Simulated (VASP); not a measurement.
# FeBiO3 (R3c) in VASP: electric field gradients with PBEsol+U

Aim: the electric field gradients of FeBiO3 with PBEsol+U.

Program: VASP 6.6.1. These are calculated values, not measurements. Logs are shortened: lines on timing, memory, paths and dates and some standing lists are left out, and cuts for length are marked.

### 1 The structure

Symmetry: R3c, No. 161, trigonal system. Conventional cell: a = 5.588 Å, b = 5.588 Å, c = 13.867 Å, α = 90.00°, β = 90.00°, γ = 120.00°. Around Fe (site symmetry 3) lie 6 O at 1.94 to 2.12 Å. Around Bi (site symmetry 3) lie 6 O at 2.31 to 2.52 Å. Around O (site symmetry 1) lie 2 Fe at 1.94 to 2.12 Å.

### 2 Electric field gradients, PBEsol+U, collinear spin, ferromagnetic start

The input, INCAR:

```
SYSTEM = FeBiO3
  PREC = Accurate
  ENCUT = 520
  EDIFF = 1E-7
  ISMEAR = -1
  SIGMA = 0.02
  LREAL = .False.
  LASPH = .True.
  NELM = 150
  ALGO = Normal
  ISIF = 2
  LWAVE = .False.
  LCHARG = .False.
  ISPIN = 2
  MAGMOM = 5 5 0 0 0 0 0 0 0 0
  LORBIT = 11
  LMAXMIX = 4
  LDAU = .True.
  LDAUTYPE = 2
  LDAUL = 2 -1 -1
  LDAUU = 4 0 0
  LDAUJ = 0 0 0
  LDAUPRINT = 1
  GGA = PS
  LEFG = .True.
```

The input, KPOINTS:

```
regular mesh
0
Gamma
  5 5 5
  0 0 0
```

The input, POSCAR:

```
FeBiO3
1.0
    2.7938000000      1.6130011821      4.6223333333
   -2.7938000000      1.6130011821      4.6223333333
    0.0000000000     -3.2260023641      4.6223333333
Fe Bi O
2 2 6
Direct
    0.2212000000      0.2212000000      0.2212000000
    0.7212000000      0.7212000000      0.7212000000
    0.0000000000      0.0000000000      0.0000000000
    0.5000000000      0.5000000000      0.5000000000
    0.3973000000      0.5233000000      0.9423000000
    0.9423000000      0.3973000000      0.5233000000
    0.5233000000      0.9423000000      0.3973000000
    0.4423000000      0.0233000000      0.8973000000
    0.0233000000      0.8973000000      0.4423000000
    0.8973000000      0.4423000000      0.0233000000
```

Potentials or basis: VASP PAW PBE potentials, release 64 (Fe, Bi_d, O).

The run is started by

```
$ cat potpaw_PBE.64/Fe/POTCAR potpaw_PBE.64/Bi_d/POTCAR potpaw_PBE.64/O/POTCAR > POTCAR
$ mpirun -np 1 vasp_std > vasp.out
```

OUTCAR:

```text
SYSTEM = FeBiO3
   PREC = Accurate
   ENCUT = 520
   EDIFF = 1E-7
   ISMEAR = -1
   LREAL = .False.
   LASPH = .True.
   NELM = 150
   ISIF = 2
   ISPIN = 2
   LORBIT = 11
   GGA = PS

 ion  position               nearest neighbor table
   1  0.221  0.221  0.221-   6 1.94   7 1.94   5 1.94   8 2.12  10 2.12   9 2.12   3 3.07   4 3.31
                             4 3.31   4 3.31
   2  0.721  0.721  0.721-  10 1.94   8 1.94   9 1.94   7 2.12   6 2.12   5 2.12   4 3.07   3 3.31
                             3 3.31   3 3.31
   3  0.000  0.000  0.000-   9 2.31  10 2.31   8 2.31   5 2.52   6 2.52   7 2.52   1 3.07   2 3.31
                             2 3.31   2 3.31
   4  0.500  0.500  0.500-   5 2.31   6 2.31   7 2.31   9 2.52  10 2.52   8 2.52   2 3.07   1 3.31
                             1 3.31   1 3.31
   5  0.397  0.523  0.942-   1 1.94   2 2.12   4 2.31   3 2.52
   6  0.942  0.397  0.523-   1 1.94   2 2.12   4 2.31   3 2.52
   7  0.523  0.942  0.397-   1 1.94   2 2.12   4 2.31   3 2.52
   8  0.442  0.023  0.897-   2 1.94   1 2.12   3 2.31   4 2.52
   9  0.023  0.897  0.442-   2 1.94   1 2.12   3 2.31   4 2.52
  10  0.897  0.442  0.023-   2 1.94   1 2.12   3 2.31   4 2.52

  LATTYP: Found a trigonal (rhomboedric) cell.
 ALAT       =     5.6367594146
 COS(alpha) =     0.5086831894

  Lattice vectors:

 A1 = (   2.7938000000,   1.6130011821,   4.6223333333)
 A2 = (  -2.7938000000,   1.6130011821,   4.6223333333)
 A3 = (   0.0000000000,  -3.2260023641,   4.6223333333)

Analysis of symmetry for initial positions (statically):
=====================================================================
 Subroutine PRICEL returns:
 Original cell was already a primitive cell.

 Routine SETGRP: Setting up the symmetry group for a
 trigonal (rhombohedral) supercell.

 Subroutine GETGRP returns: Found  6 space group operations
 (whereof  3 operations were pure point group operations)
 out of a pool of 12 trial point group operations.

The static configuration has the point symmetry C_3 .
 The point group associated with its full space group is C_3v.

Analysis of symmetry for dynamics (positions and initial velocities):
=====================================================================
 Subroutine PRICEL returns:
 Original cell was already a primitive cell.

 Routine SETGRP: Setting up the symmetry group for a
 trigonal (rhombohedral) supercell.

 Subroutine GETGRP returns: Found  6 space group operations
 (whereof  3 operations were pure point group operations)
 out of a pool of 12 trial point group operations.

The dynamic configuration has the point symmetry C_3 .
 The point group associated with its full space group is C_3v.

Analysis of structural, dynamic, and magnetic symmetry:
=====================================================================
 Subroutine PRICEL returns:
 Original cell was already a primitive cell.

 Routine SETGRP: Setting up the symmetry group for a
 trigonal (rhombohedral) supercell.

 Subroutine GETGRP returns: Found  6 space group operations
 (whereof  3 operations were pure point group operations)
 out of a pool of 12 trial point group operations.

The overall configuration has the point symmetry C_3 .
 The point group associated with its full space group is C_3v.

 Subroutine INISYM returns: Found  6 space group operations
 (whereof  3 operations are pure point group operations),
 and found     1 'primitive' translations

----------------------------------------------------------------------------------------

                                     Primitive cell

  volume of cell :     124.9806

  direct lattice vectors                    reciprocal lattice vectors
     2.793800000  1.613001182  4.622333333     0.178967714  0.103327058  0.072113651
    -2.793800000  1.613001182  4.622333333    -0.178967714  0.103327058  0.072113651
     0.000000000 -3.226002364  4.622333333     0.000000000 -0.206654116  0.072113651

  length of vectors
[... 223 lines left out ...]
  band No.  band energies     occupation
      1     -16.6846      1.00000
      2     -16.6846      1.00000
      3     -16.6050      1.00000
      4     -16.6050      1.00000
      5     -16.5980      1.00000
      6     -16.5561      1.00000
[... 1053 lines left out ...]
     52      11.1243      0.00000
     53      15.1883      0.00000
 Fermi energy:         6.4526209977

 spin component 2

 k-point     1 :       0.0000    0.0000    0.0000
  band No.  band energies     occupation
      1     -16.6689      1.00000
      2     -16.6689      1.00000
      3     -16.5955      1.00000
      4     -16.5955      1.00000
      5     -16.5878      1.00000
      6     -16.5507      1.00000
[... 1053 lines left out ...]
     52      11.2867      0.00000
     53      16.3710      0.00000
 [bands above 53 left out]

------------------------ aborting loop because EDIFF is reached ----------------------------------------

  FORCE on cell =-STRESS in cart. coord.  units (eV):
  Direction    XX          YY          ZZ          XY          YZ          ZX
  --------------------------------------------------------------------------------------
  -------------------------------------------------------------------------------------
  Total       -1.8441260     -1.8441260     -0.4188460      0.0000000     -0.0000000      0.0000000
  in kB      -23.6406087    -23.6406087     -5.3693585      0.0000000     -0.0000000      0.0000000
  external PRESSURE =     -17.5501919 kB  Pullay stress =       0.0000000 kB

 VOLUME and BASIS-vectors are now :
 -----------------------------------------------------------------------------
  energy-cutoff  :      520.00
  volume of cell :      124.98
      direct lattice vectors                 reciprocal lattice vectors
     2.793800000  1.613001182  4.622333333     0.178967714  0.103327058  0.072113651
    -2.793800000  1.613001182  4.622333333    -0.178967714  0.103327058  0.072113651
     0.000000000 -3.226002364  4.622333333     0.000000000 -0.206654116  0.072113651

 POSITION                                       TOTAL-FORCE (eV/Angst)
 -----------------------------------------------------------------------------------
      0.00000      0.00000      3.06738         0.000000      0.000000      0.018883
      0.00000      0.00000     10.00088         0.000000      0.000000      0.018883
      0.00000      0.00000      0.00000         0.000000      0.000000      0.089251
      0.00000      0.00000      6.93350         0.000000      0.000000      0.089251
     -0.35202     -1.55493      8.61094        -0.190165      0.402386     -0.036045
      1.52262      0.47261      8.61094        -0.253394     -0.365881     -0.036045
     -1.17060      1.08232      8.61094         0.443559     -0.036505     -0.036045
      1.17060     -2.14368      6.29978        -0.443559     -0.036505     -0.036045
     -2.44178      0.05807      6.29978         0.190165      0.402386     -0.036045
      1.27118      2.08561      6.29978         0.253394     -0.365881     -0.036045
 -----------------------------------------------------------------------------------
    total drift:                               -0.000000     -0.000000     -0.001029

  FREE ENERGIE OF THE ION-ELECTRON SYSTEM (eV)
  ---------------------------------------------------
  free  energy   TOTEN  =       -66.4539677965 eV

  energy  without entropy=      -66.4539677965  energy(sigma->0) =      -66.45396780

 Electric field gradients (V/A^2)
---------------------------------------------------------------------
 ion       V_xx      V_yy      V_zz      V_xy      V_xz      V_yz
---------------------------------------------------------------------
   1     -13.320   -13.320    26.640     0.000     0.000    -0.000
   2     -13.320   -13.320    26.640    -0.000    -0.000    -0.000
   3     106.982   106.982  -213.965    -0.000    -0.000    -0.000
   4     106.982   106.982  -213.965     0.000     0.000    -0.000
   5     -19.566    14.940     4.626     4.809   -13.804    -9.083
   6      10.478   -15.104     4.626    12.537    14.769    -7.413
   7       2.149    -6.775     4.626   -17.346    -0.964    16.496
   8       2.149    -6.775     4.626    17.346     0.964    16.496
   9     -19.566    14.940     4.626    -4.809    13.804    -9.083
  10      10.478   -15.104     4.626   -12.537   -14.769    -7.413
---------------------------------------------------------------------

 Electric field gradients after diagonalization (V/A^2)
 (convention: |V_zz| > |V_xx| > |V_yy|)
----------------------------------------------------------------------
 ion       V_xx      V_yy      V_zz     asymmetry (V_yy - V_xx)/ V_zz
----------------------------------------------------------------------
   1     -13.320   -13.320    26.640       0.000
   2     -13.320   -13.320    26.640       0.000
   3     106.982   106.982  -213.965       0.000
   4     106.982   106.982  -213.965       0.000
   5      23.374     2.460   -25.834       0.810
   6      23.374     2.460   -25.834       0.810
   7      23.374     2.460   -25.834       0.810
   8      23.374     2.460   -25.834       0.810
   9      23.374     2.460   -25.834       0.810
  10      23.374     2.460   -25.834       0.810
----------------------------------------------------------------------

           NMR quadrupolar parameters

 Cq : quadrupolar parameter    Cq=e*Q*V_zz/h
 eta: asymmetry parameters     (V_yy - V_xx)/ V_zz
 Q  : nuclear electric quadrupole moment in mb (millibarn)
----------------------------------------------------------------------
 ion       Cq(MHz)       eta       Q (mb)
----------------------------------------------------------------------
   1       0.064       0.000       1.000
   2       0.064       0.000       1.000
   3      -0.517       0.000       1.000
   4      -0.517       0.000       1.000
   5      -0.062       0.810       1.000
   6      -0.062       0.810       1.000
   7      -0.062       0.810       1.000
   8      -0.062       0.810       1.000
   9      -0.062       0.810       1.000
  10      -0.062       0.810       1.000
----------------------------------------------------------------------

 total charge

# of ion       s       p       d       tot
------------------------------------------
    1        0.391   0.568   5.837   6.796
    2        0.391   0.568   5.837   6.796
    3        1.639   0.851  10.018  12.508
    4        1.639   0.851  10.018  12.508
    5        1.565   3.414   0.000   4.979
    6        1.565   3.414   0.000   4.979
    7        1.565   3.414   0.000   4.979
    8        1.565   3.414   0.000   4.979
    9        1.565   3.414   0.000   4.979
   10        1.565   3.414   0.000   4.979
--------------------------------------------------
tot         13.451  23.322  31.710  68.484

 magnetization (x)

# of ion       s       p       d       tot
------------------------------------------
    1        0.025   0.045   4.237   4.306
    2        0.025   0.045   4.237   4.306
    3        0.004   0.012   0.001   0.017
    4        0.004   0.012   0.001   0.017
    5        0.012   0.179   0.000   0.191
    6        0.012   0.179   0.000   0.191
    7        0.012   0.179   0.000   0.191
    8        0.012   0.179   0.000   0.191
    9        0.012   0.179   0.000   0.191
   10        0.012   0.179   0.000   0.191
--------------------------------------------------
tot          0.126   1.188   8.476   9.790
```

It took 4.3 min on 1 thread of Intel Xeon 6975P-C (Granite Rapids), shared host; peak memory 0.43 GiB.

Results:

* Free energy: -66.4540 eV
* Pressure: -1.8 GPa
* Largest force: 0.447 eV/Å
* Band gap on the k mesh: 1.26 eV, indirect (least direct gap 1.29 eV)
* Net moment: 10.00 μB per cell
* Site moments: Fe +4.31; Bi +0.02; O +0.19 μB
* Valence electrons inside the program's atomic spheres: Fe 6.80; Bi 12.51; O 4.98

Forces on the atoms (eV/Å):
```
Fe   0.000  0.000  0.019
Fe   0.000  0.000  0.019
Bi   0.000  0.000  0.089
Bi   0.000  0.000  0.089
O   -0.190  0.402 -0.036
O   -0.253 -0.366 -0.036
O    0.444 -0.037 -0.036
O   -0.444 -0.037 -0.036
O    0.190  0.402 -0.036
O    0.253 -0.366 -0.036
```

Electric field gradients, principal values (V/Å²):
```tsv
atom	Vxx	Vyy	Vzz
1 Fe	-13.320	-13.320	26.640
2 Fe	-13.320	-13.320	26.640
3 Bi	106.982	106.982	-213.965
4 Bi	106.982	106.982	-213.965
5 O	2.460	23.374	-25.834
6 O	2.460	23.374	-25.834
7 O	2.460	23.374	-25.834
8 O	2.460	23.374	-25.834
9 O	2.460	23.374	-25.834
10 O	2.460	23.374	-25.834
```

Eigenvalues of the final occupation matrices:
| site | spin | trace | eigenvalues |
| --- | --- | --- | --- |
| site 1 d | 1 | 5.05 | 0.98 0.98 0.98 1.06 1.06 |
| site 1 d | 2 | 0.81 | 0.09 0.10 0.10 0.26 0.26 |
| site 2 d | 1 | 5.05 | 0.98 0.98 0.98 1.06 1.06 |
| site 2 d | 2 | 0.81 | 0.09 0.10 0.10 0.26 0.26 |

Caveat: the PAW data sets were made with another functional, which shifts forces and pressure a little; spin-orbit coupling is left out, which as a rule narrows the gap of such compounds by several tenths of an eV; an odd mesh through Γ misses points on the zone boundary, where band edges often lie; only a ferromagnetic start was run, and an antiferromagnetic order may lie lower in energy.
